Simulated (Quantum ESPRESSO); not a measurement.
Crystal: SrC2.

```
Sr C
1.0
    -2.05715    2.05715    3.38300
     2.05715   -2.05715    3.38300
     2.05715    2.05715   -3.38300
Sr C
1 2
Cartesian
  0.0000 0.0000 0.0000
  0.0000 0.0000 3.9784
  0.0000 0.0000 2.7876
```

Program: Quantum ESPRESSO 7.5. Alike in all runs: task dielectric tensor; no spin polarisation; cell as given; k mesh 6 × 6 × 6, shifted; cutoff (eV) 612; smearing fermi-dirac 0.05 eV.

Q: Order these runs on this cell by their pressure, lowest first.
A. level BLYP; potentials or basis GBRV 1.5 PBE
B. level WC; potentials or basis GBRV 1.5 PBE
C. level LDA; potentials or basis GBRV 1.5 LDA; form of the LDA correlation PZ81

A: C (2.8 GPa), B (5.7 GPa), A (8.8 GPa).

Caveats: the potentials were made for another functional, which shifts forces and pressure (some runs); the cell is more than 3 GPa from zero pressure, which shifts response properties (some runs).

Runs at the PBE level aren't shown here.

Run times: 3 timed runs behind this (inputs of 3 atoms) needed 5.8 to 6.5 min of wall time each, on one thread of Intel Xeon at 2.5 GHz (Skylake/Cascade Lake). The hosts were shared, so the times are rough.
